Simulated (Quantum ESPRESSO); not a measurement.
# SiC (Moissanite 3C) (F-43m) in Quantum ESPRESSO: settings compared

The runs below take SiC (Moissanite 3C) through phonons, with LDA, PBE.

Everything below comes from runs of Quantum ESPRESSO 7.5. Logs are shortened: lines on timing, memory, paths and dates and some standing lists are left out, and cuts for length are marked.

**What was measured.**

From “Infrared properties of SiC particles”, 1999, arxiv:astro-ph/9903031, for a bulk crystal of SiC: high-frequency dielectric constant 6.49.

The runs below are set against these values where they give the same quantity.

### 1 The structure

It takes space group F-43m (No. 216, cubic). The conventional cell has a = 4.358 Å, b = 4.358 Å, c = 4.358 Å, α = 90.00°, β = 90.00°, γ = 90.00°. Around Si (site symmetry -43m) lie 4 C at 1.89 Å. Around C (site symmetry -43m) lie 4 Si at 1.89 Å.

### 2 Phonons, LDA

Contents of pw.in:

```
&CONTROL
  calculation = 'scf'
  prefix = 'pwscf'
  outdir = './tmp'
  pseudo_dir = './pseudo'
  tprnfor = .true.
  tstress = .true.
  disk_io = 'low'
/
&SYSTEM
  ibrav = 0
  nat = 2
  ntyp = 2
  ecutwfc = 45
  ecutrho = 360
  nbnd = 9
  occupations = 'smearing'
  smearing = 'fd'
  degauss = 0.00367493
/
&ELECTRONS
  conv_thr = 4d-10
  electron_maxstep = 120
  mixing_beta = 0.5
/
ATOMIC_SPECIES
Si    28.0850 si_lda_v1.uspp.F.UPF
C     12.0110 c_lda_v1.2.uspp.F.UPF
CELL_PARAMETERS angstrom
   0.0000000000    2.1790000000    2.1790000000
   2.1790000000    0.0000000000    2.1790000000
   2.1790000000    2.1790000000    0.0000000000
ATOMIC_POSITIONS crystal
Si     0.0000000000    0.0000000000    0.0000000000
C      0.7500000000    0.7500000000    0.7500000000
K_POINTS automatic
6 6 6 1 1 1
```

Contents of relax.in:

```
&CONTROL
  calculation = 'vc-relax'
  prefix = 'pwscf'
  outdir = './tmp'
  pseudo_dir = './pseudo'
  tprnfor = .true.
  tstress = .true.
  disk_io = 'low'
  nstep = 40
  forc_conv_thr = 0.0001
  etot_conv_thr = 1d-06
/
&SYSTEM
  ibrav = 0
  nat = 2
  ntyp = 2
  ecutwfc = 45
  ecutrho = 360
  nbnd = 9
  occupations = 'smearing'
  smearing = 'fd'
  degauss = 0.00367493
/
&ELECTRONS
  conv_thr = 4d-10
  electron_maxstep = 120
  mixing_beta = 0.5
/
&IONS
  ion_dynamics = 'bfgs'
/
&CELL
  cell_dynamics = 'bfgs'
  press = 0
  press_conv_thr = 0.2
/
ATOMIC_SPECIES
Si    28.0850 si_lda_v1.uspp.F.UPF
C     12.0110 c_lda_v1.2.uspp.F.UPF
CELL_PARAMETERS angstrom
   0.0000000000    2.1790000000    2.1790000000
   2.1790000000    0.0000000000    2.1790000000
   2.1790000000    2.1790000000    0.0000000000
ATOMIC_POSITIONS crystal
Si     0.0000000000    0.0000000000    0.0000000000
C      0.7500000000    0.7500000000    0.7500000000
K_POINTS automatic
6 6 6 1 1 1
```

Contents of scf2.in:

```
&CONTROL
  calculation = 'scf'
  prefix = 'pwscf'
  outdir = './tmp'
  pseudo_dir = './pseudo'
  tprnfor = .true.
  tstress = .true.
  disk_io = 'low'
/
&SYSTEM
  ibrav = 0
  nat = 2
  ntyp = 2
  ecutwfc = 45
  ecutrho = 360
  nbnd = 9
  occupations = 'fixed'
/
&ELECTRONS
  conv_thr = 1d-13
  electron_maxstep = 120
  mixing_beta = 0.5
  startingpot = 'file'
  startingwfc = 'file'
/
ATOMIC_SPECIES
Si    28.0850 si_lda_v1.uspp.F.UPF
C     12.0110 c_lda_v1.2.uspp.F.UPF
CELL_PARAMETERS angstrom
   0.0000000000    2.1641203741    2.1641203741
   2.1641203741    0.0000000000    2.1641203741
   2.1641203741    2.1641203741    0.0000000000
ATOMIC_POSITIONS crystal
Si     0.0000000000    0.0000000000    0.0000000000
C      0.7500000000    0.7500000000    0.7500000000
K_POINTS automatic
6 6 6 1 1 1
```

Contents of ph.in:

```
phonons of SiC
&INPUTPH
  prefix = 'pwscf'
  outdir = './tmp'
  tr2_ph = 1d-18
  fildyn = 'dyn'
  niter_ph = 90
  alpha_mix(1) = 0.7
  epsil = .true.
/
0.0000000000 0.0000000000 0.0000000000
```

Contents of dynmat.in:

```
&INPUT
  fildyn = 'dyn'
  asr = 'crystal'
  lperm = .true.
  filout = 'dynmat.disp'
  fileig = 'dynmat.eig'
/
```

Contents of dynmat_lo.in:

```
&INPUT
  fildyn = 'dyn'
  asr = 'crystal'
  filout = 'dynmat_lo.disp'
  fileig = 'dynmat_lo.eig'
  q(1) = 0
  q(2) = 0
  q(3) = 1
/
```

Potentials or basis: GBRV 1.5 LDA.

The run is started by

```
$ OMP_NUM_THREADS=1 pw.x -in pw.in > pw.out
$ OMP_NUM_THREADS=1 pw.x -in relax.in > relax.out
$ OMP_NUM_THREADS=1 pw.x -in scf2.in > scf2.out
$ OMP_NUM_THREADS=1 ph.x -in ph.in > ph.out
$ OMP_NUM_THREADS=1 dynmat.x -in dynmat.in > dynmat.out
$ OMP_NUM_THREADS=1 dynmat.x -in dynmat_lo.in > dynmat_lo.out
```

pw.out:

```text
This program is part of the open-source Quantum ESPRESSO suite
     for quantum simulation of materials; please cite
[... 9 lines left out ...]
     --------------------
     sticks:   dense  smooth     PW     G-vecs:    dense   smooth      PW
     Sum         847     421    139                16145     5769    1067

     Using Slab Decomposition

     bravais-lattice index     =            0
     lattice parameter (alat)  =       5.8233  a.u.
     unit-cell volume          =     139.6363 (a.u.)^3
     number of atoms/cell      =            2
     number of atomic types    =            2
     number of electrons       =         8.00
     number of Kohn-Sham states=            9
     kinetic-energy cutoff     =      45.0000  Ry
     charge density cutoff     =     360.0000  Ry
     scf convergence threshold =      4.0E-10
     mixing beta               =       0.5000
     number of iterations used =            8  plain     mixing
     Exchange-correlation= SLA  PZ   NOGX NOGC
                           (   1   1   0   0   0   0   0)

     celldm(1)=   5.823326  celldm(2)=   0.000000  celldm(3)=   0.000000
     celldm(4)=   0.000000  celldm(5)=   0.000000  celldm(6)=   0.000000

     crystal axes: (cart. coord. in units of alat)
               a(1) = (   0.000000   0.707107   0.707107 )
               a(2) = (   0.707107   0.000000   0.707107 )
               a(3) = (   0.707107   0.707107   0.000000 )

     reciprocal axes: (cart. coord. in units 2 pi/alat)
               b(1) = ( -0.707107  0.707107  0.707107 )
               b(2) = (  0.707107 -0.707107  0.707107 )
               b(3) = (  0.707107  0.707107 -0.707107 )

     PseudoPot. # 1 for Si read from file:
     si_lda_v1.uspp.F.UPF
     Pseudo is Ultrasoft + core correction, Zval =  4.0
     Generated by new atomic code, or converted to UPF format
     Using radial grid of  899 points,  6 beta functions with:
                l(1) =   0
                l(2) =   0
                l(3) =   1
                l(4) =   1
                l(5) =   2
                l(6) =   2
     Q(r) pseudized with  8 coefficients,  rinner =    0.900   0.900   0.900
                                                       0.900   0.900

     PseudoPot. # 2 for C  read from file:
     c_lda_v1.2.uspp.F.UPF
     Pseudo is Ultrasoft + core correction, Zval =  4.0
     Generated by new atomic code, or converted to UPF format
     Using radial grid of  721 points,  4 beta functions with:
                l(1) =   0
                l(2) =   0
                l(3) =   1
                l(4) =   1
     Q(r) pseudized with  8 coefficients,  rinner =    1.100   1.100   1.100

     atomic species   valence    mass     pseudopotential
     Si                4.00    28.08500     Si( 1.00)
     C                 4.00    12.01100     C ( 1.00)

     24 Sym. Ops. (no inversion) found

   Cartesian axes

     site n.     atom                  positions (alat units)
         1        Si     tau(   1) = (   0.0000000   0.0000000   0.0000000  )
         2        C      tau(   2) = (   1.0606602   1.0606602   1.0606602  )

     number of k points=    28  Fermi-Dirac smearing, width (Ry)=  0.0037
                       cart. coord. in units 2pi/alat
        k(    1) = (   0.0589256   0.0589256   0.0589256), wk =   0.0185185
        k(    2) = (   0.1767767   0.1767767  -0.0589256), wk =   0.0555556
        k(    3) = (   0.2946278   0.2946278  -0.1767767), wk =   0.0555556
        k(    4) = (  -0.2946278  -0.2946278   0.4124790), wk =   0.0555556
        k(    5) = (  -0.1767767  -0.1767767   0.2946278), wk =   0.0555556
        k(    6) = (  -0.0589256  -0.0589256   0.1767767), wk =   0.0555556
[... 20 lines left out ...]
        k(   27) = (   0.2946278   0.2946278   0.2946278), wk =   0.0185185
        k(   28) = (  -0.2946278  -0.2946278   0.8838835), wk =   0.0555556

     Dense  grid:    16145 G-vectors     FFT dimensions: (  36,  36,  36)

     Smooth grid:     5769 G-vectors     FFT dimensions: (  25,  25,  25)

     Initial potential from superposition of free atoms

     starting charge       7.9994, renormalised to       8.0000
     Starting wfcs are    8 randomized atomic wfcs +    1 random wfcs

     Self-consistent Calculation

     iteration #  1     ecut=    45.00 Ry     beta= 0.50
     Davidson diagonalization with overlap
     ethr =  1.00E-02,  avg # of iterations =  5.0

     total energy              =     -21.08524783 Ry
     estimated scf accuracy    <       0.45967580 Ry

     iteration #  2     ecut=    45.00 Ry     beta= 0.50
     Davidson diagonalization with overlap
     ethr =  5.75E-03,  avg # of iterations =  1.7

     total energy              =     -21.19637564 Ry
     estimated scf accuracy    <       0.02745293 Ry

     iteration #  3     ecut=    45.00 Ry     beta= 0.50
     Davidson diagonalization with overlap
     ethr =  3.43E-04,  avg # of iterations =  2.4

     total energy              =     -21.19980823 Ry
     estimated scf accuracy    <       0.00280781 Ry

     iteration #  4     ecut=    45.00 Ry     beta= 0.50
     Davidson diagonalization with overlap
     ethr =  3.51E-05,  avg # of iterations =  2.4

     total energy              =     -21.20000931 Ry
     estimated scf accuracy    <       0.00014101 Ry

     iteration #  5     ecut=    45.00 Ry     beta= 0.50
     Davidson diagonalization with overlap
     ethr =  1.76E-06,  avg # of iterations =  4.5

     total energy              =     -21.20008494 Ry
     estimated scf accuracy    <       0.00002023 Ry

     iteration #  6     ecut=    45.00 Ry     beta= 0.50
     Davidson diagonalization with overlap
     ethr =  2.53E-07,  avg # of iterations =  2.0

     total energy              =     -21.20008936 Ry
     estimated scf accuracy    <       0.00000008 Ry

     iteration #  7     ecut=    45.00 Ry     beta= 0.50
     Davidson diagonalization with overlap
     ethr =  9.47E-10,  avg # of iterations =  3.5

     total energy              =     -21.20008951 Ry
     estimated scf accuracy    <       0.00000004 Ry

     iteration #  8     ecut=    45.00 Ry     beta= 0.50
     Davidson diagonalization with overlap
     ethr =  4.85E-10,  avg # of iterations =  1.0

     total energy              =     -21.20008951 Ry
     estimated scf accuracy    <          6.3E-09 Ry

     iteration #  9     ecut=    45.00 Ry     beta= 0.50
     Davidson diagonalization with overlap
     ethr =  7.91E-11,  avg # of iterations =  2.0

     End of self-consistent calculation

          k = 0.0589 0.0589 0.0589 (   718 PWs)   bands (ev):

    -5.9622   8.4995   9.1225   9.1225  15.7084  16.5803  16.5885  16.5885
    22.9267

          k = 0.1768 0.1768-0.0589 (   710 PWs)   bands (ev):

    -5.2459   6.2191   7.9825   9.0049  15.7935  16.8501  16.8787  17.9879
    21.0204

          k = 0.2946 0.2946-0.1768 (   718 PWs)   bands (ev):

    -3.5824   2.5650   7.4970   8.3969  15.1440  16.4586  16.7628  19.3400
    22.7865

          k =-0.2946-0.2946 0.4125 (   719 PWs)   bands (ev):

    -2.4532   0.8711   7.6237   7.9539  14.8029  16.0443  16.7999  19.6756
    24.3129

          k =-0.1768-0.1768 0.2946 (   718 PWs)   bands (ev):

    -4.2169   3.7403   7.9963   8.2047  14.9966  16.5353  17.5154  18.6436
    21.9059

          k =-0.0589-0.0589 0.1768 (   705 PWs)   bands (ev):

    -5.6014   7.4170   8.5362   8.7906  15.5138  16.4103  17.4198  17.5138
    20.8522

          k = 0.2946 0.0589 0.0589 (   704 PWs)   bands (ev):

    -4.8900   6.1631   7.7233   7.8468  14.2353  16.3763  18.3158  18.7010
    20.5544

          k = 0.4125 0.1768-0.0589 (   710 PWs)   bands (ev):

    -3.5383   3.9463   6.1823   7.3131  13.7923  16.4590  18.1325  19.7584
    22.1298

          k =-0.1768-0.4125 0.5303 (   714 PWs)   bands (ev):

    -1.8651   1.4771   5.4599   6.9717  13.9853  16.8641  19.0974  19.9481
    22.5953

          k =-0.0589-0.2946 0.4125 (   708 PWs)   bands (ev):

    -2.9383   2.9801   5.2880   7.6455  14.7792  16.7641  18.4834  19.2278
    22.0642

          k = 0.0589-0.1768 0.2946 (   711 PWs)   bands (ev):

    -4.5475   5.0193   7.0875   8.4393  15.1363  16.8742  17.6864  18.1412
    21.0333

          k = 0.5303 0.0589 0.0589 (   709 PWs)   bands (ev):

    -2.5592   3.2616   5.9523   6.4166  11.6144  14.3272  21.3394  21.5431
    23.0205

          k =-0.0589-0.5303 0.6482 (   715 PWs)   bands (ev):

    -1.1233   1.9509   4.6143   5.8247  12.2213  15.4075  20.7317  22.4053
    22.8262

          k = 0.0589-0.4125 0.5303 (   712 PWs)   bands (ev):

    -1.3870   1.9799   3.9897   6.6091  13.5408  17.7806  19.5266  20.4946
    21.9133

          k = 0.1768-0.2946 0.4125 (   714 PWs)   bands (ev):

    -2.7247   1.7384   6.6957   7.7540  14.7888  16.1176  17.8134  19.6869
    22.9943

          k =-0.6482 0.0589 0.0589 (   712 PWs)   bands (ev):

    -1.2557   1.7850   5.5364   6.1277  11.0074  13.9008  22.5715  22.5879
    23.4934

          k =-0.5303 0.1768-0.0589 (   714 PWs)   bands (ev):

    -2.2997   2.9374   5.2786   6.2908  12.7484  15.7662  19.4073  21.3897
    22.9285

          k =-0.4125 0.0589 0.0589 (   712 PWs)   bands (ev):

    -3.8544   4.8038   6.7754   6.9696  12.7773  15.1988  19.7785  20.1371
    21.8302

          k = 0.1768 0.1768 0.1768 (   715 PWs)   bands (ev):

    -4.8976   4.9470   8.6087   8.6087  15.1575  17.0204  17.0204  18.4649
    22.2623

          k = 0.2946 0.2946 0.0589 (   718 PWs)   bands (ev):

    -3.8805   3.8894   6.1553   8.4773  15.5241  16.9660  17.4202  18.6665
    21.0562

          k =-0.2946-0.2946 0.6482 (   706 PWs)   bands (ev):

    -2.1468   2.2556   4.4842   7.5466  13.8351  18.1288  18.7003  19.9113
    22.7213

          k =-0.1768-0.1768 0.5303 (   711 PWs)   bands (ev):

    -2.1055   2.1652   5.2529   6.9025  12.8759  17.0674  19.5910  19.6010
    22.9798

          k = 0.4125 0.1768 0.1768 (   713 PWs)   bands (ev):

    -3.2473   2.7874   6.9013   7.3786  13.9255  17.0304  18.4062  18.6036
    22.5300

          k =-0.1768-0.4125 0.7660 (   714 PWs)   bands (ev):

    -1.8491   2.3763   4.5959   6.2834  14.2208  17.1437  18.2323  20.9355
    22.3010

          k =-0.0589-0.2946 0.6482 (   713 PWs)   bands (ev):

    -0.9734   2.1265   4.0594   5.2663  13.9231  17.4723  18.7656  20.4745
    22.8173

          k =-0.7660 0.1768 0.1768 (   713 PWs)   bands (ev):

    -1.1518   1.9366   3.8840   6.6476  12.3290  16.8913  20.7114  21.0372
    22.4517

          k = 0.2946 0.2946 0.2946 (   721 PWs)   bands (ev):

    -3.0440   1.4440   8.2149   8.2149  14.6669  16.4734  16.4734  19.1370
    24.8174

          k =-0.2946-0.2946 0.8839 (   710 PWs)   bands (ev):

    -2.1557   1.1931   6.1281   7.7000  14.2849  16.8667  17.6640  20.2436
    23.7129

     the Fermi energy is    10.0638 ev

!    total energy              =     -21.20008951 Ry
     estimated scf accuracy    <          2.9E-12 Ry
     smearing contrib. (-TS)   =      -0.00000000 Ry
     internal energy E=F+TS    =     -21.20008951 Ry

     The total energy is F=E-TS. E is the sum of the following terms:
     one-electron contribution =       5.52355118 Ry
     hartree contribution      =       2.31326862 Ry
     xc contribution           =      -8.10568755 Ry
     ewald contribution        =     -20.93122177 Ry

     convergence has been achieved in   9 iterations

     Forces acting on atoms (cartesian axes, Ry/au):

     atom    1 type  1   force =    -0.00000000   -0.00000000   -0.00000000
     atom    2 type  2   force =     0.00000000    0.00000000    0.00000000

     Total force =     0.000000     Total SCF correction =     0.000000

     Computing stress (Cartesian axis) and pressure

          total   stress  (Ry/bohr**3)                   (kbar)     P=      -45.34
  -0.00030823   0.00000000   0.00000000          -45.34        0.00        0.00
   0.00000000  -0.00030823   0.00000000            0.00      -45.34        0.00
   0.00000000   0.00000000  -0.00030823            0.00        0.00      -45.34

=------------------------------------------------------------------------------=
   JOB DONE.
=------------------------------------------------------------------------------=
```

Wall time 54 s (1 thread of Arm Neoverse V2, shared host); peak memory 0.09 GiB.

Results:

```yaml
Free_energy: -288.4476 eV
Relaxed_volume: 10.14 Å³/atom
Relaxed_cell: a = 3.061 Å, b = 3.061 Å, c = 3.061 Å, α = 60.00°, β = 60.00°, γ = 60.00°
Space_group_after_relaxing_to_0.05_Å: F-43m (No. 216)
Pressure_after_relaxing: 0.0 GPa
Electronic_dielectric_tensor_diagonal: 6.92
Born_charges_mean_of_the_diagonal: Si +2.73; C -2.73 e
Highest_phonon_frequency_at_Γ_LO-TO_splitting_left_out: 798 cm⁻¹
Static_dielectric_tensor_diagonal: 10.30
```

Step by step:
| step | energy change (eV) | largest force (eV/Å) | pressure (GPa) | volume (Å³) |
| --- | --- | --- | --- | --- |
| 1 | 0.0000 | 0.0000 | -4.53 | 20.69 |
| 2 | -0.0059 | 0.0000 | 0.61 | 20.22 |
| 3 | -0.0060 | 0.0000 | -0.02 | 20.27 |
| 4 | -0.0060 | 0.0000 | 0.00 | 20.27 |

Final structure:
```
Si C
1.0
     0.00000    2.16412    2.16412
     2.16412    0.00000    2.16412
     2.16412    2.16412    0.00000
Si C
1 1
Direct
  0.00000 0.00000 0.00000
  0.75000 0.75000 0.75000
```

Levels at points of the mesh, in eV from the valence-band top:
| k point | band 1 | band 2 | band 3 | band 4 | band 5 | band 6 | band 7 | band 8 | band 9 |
| --- | --- | --- | --- | --- | --- | --- | --- | --- | --- |
| (0.08, 0.08, 0.08) | -15.24 | -0.62 | 0.00 | 0.00 | 6.80 | 7.61 | 7.61 | 7.63 | 13.91 |

Phonon frequencies in cm⁻¹ (negative: imaginary):
| q point | frequencies |
| --- | --- |
| (0.000, 0.000, 0.000) | -7 -7 -7 798 798 798 |

Electronic dielectric tensor:
```
6.92 0.00 0.00
0.00 6.92 0.00
0.00 0.00 6.92
```

Born effective charge tensors (e):
atom 1, Si
```
2.73 0.00 0.00
0.00 2.73 0.00
0.00 0.00 2.73
```
atom 2, C
```
-2.73  0.00  0.00
 0.00 -2.73  0.00
 0.00  0.00 -2.73
```

Optical modes at Γ, degenerate ones joined, polar ones without the macroscopic field:
```
cm⁻¹  components  symmetry     active in  IR intensity, summed ((D/Å)²/amu)
 798           3        T2  IR and Raman                              61.37
```

Zone-centre frequencies without and with the macroscopic field along z (cm⁻¹):
|  | optical modes in rising order |
| --- | --- |
| without | 798 798 798 |
| with the field | 798 798 974 |

Static dielectric tensor, electrons and zone-centre modes:
```
10.30  0.00  0.00
 0.00 10.30  0.00
 0.00  0.00 10.30
```

(Continued in part 2 of 2.)
